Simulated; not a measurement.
NaRhO2: all-electron results

```yaml
crystal:
  lattice:
    - [1.54855, 0.89406, 5.17583]
    - [-1.54855, 0.89406, 5.17583]
    - [0.00000, -1.78811, 5.17583]
  atoms:
    - { symbol: Na, position: [0.00000, 0.00000, 0.00000] }
    - { symbol: Rh, position: [0.50000, 0.50000, 0.50000] }
    - { symbol: O, position: [0.23400, 0.23400, 0.23400] }
    - { symbol: O, position: [0.76600, 0.76600, 0.76600] }
```

Atom numbers follow the list: Na1, Rh2, O3, O4.

The geometry is COD entry 1540092, unchecked; take it as a test cell.

Methods: DFT, PBE, all-electron LAPW, scalar-relativistic; DFT, PBE, PAW with the program's default frozen-core files, scalar-relativistic; DFT, PBE, all-electron PAW with datasets made for the crystal, scalar-relativistic.

For LAPW: a Γ-centred 15×15×15 k mesh, Fermi–Dirac smearing of 0.03 eV, basis error target 1 meV/atom, no spin polarisation. PAW takes a cutoff of 420 eV at this cell. The crystal-made all-electron datasets (AE datasets) take a cutoff of 440 eV at this cell. The runs share mesh, smearing and spin set-up. Values come from LAPW unless marked.

Spin–orbit coupling is left out, which moves gradients at and beside heavy atoms by some per cent and at worst by a factor of two.

* Band gap: 1.31 eV
* Volume per atom: 72.5 bohr³

Question: Largest force: what does the calculation give?

Answer: 0.009 eV/Å on O3.

Question: Predict this quantity. Field gradients Vzz (crystal-made datasets).

Answer: Na1 -0.66 (η = 0.00), Rh2 0.04 (η = 0.00), O3 -3.70 (η = 0.00) in 10²¹ V/m².

Question: Bader charges (from the PAW run): what does the calculation give?

Answer: Na1 +0.86, Rh2 +1.19, O3 -1.02 e.

Question: Pressure at this cell: what does the calculation give?

Answer: 53.8 kbar.

Question: Give the computed value. Löwdin charges (with 0.12 e of the cell spilling out of the atomic basis, so their sizes and signs hang on that basis).

Answer: Na1 0.74, Rh2 0.95, O3 -0.78 e.

Question: Give the computed value. Smallest direct gap on the path.

Answer: 1.66 eV.

Question: Give the computed value. Stress xx, yy, zz (compression positive).

Answer: 6.81, 6.81, 2.51 GPa.

Time and hardware: 3 timed runs behind this (inputs of 4 atoms) needed 57 s to 5.5 min of wall time each, on one thread (processor not recorded). Launch command: `dft run input.yaml --threads 1 --pin off --max-ram 3072MiB --backend cpu --events-out ev --progress --plain --runs-dir out`. The program was a development build.
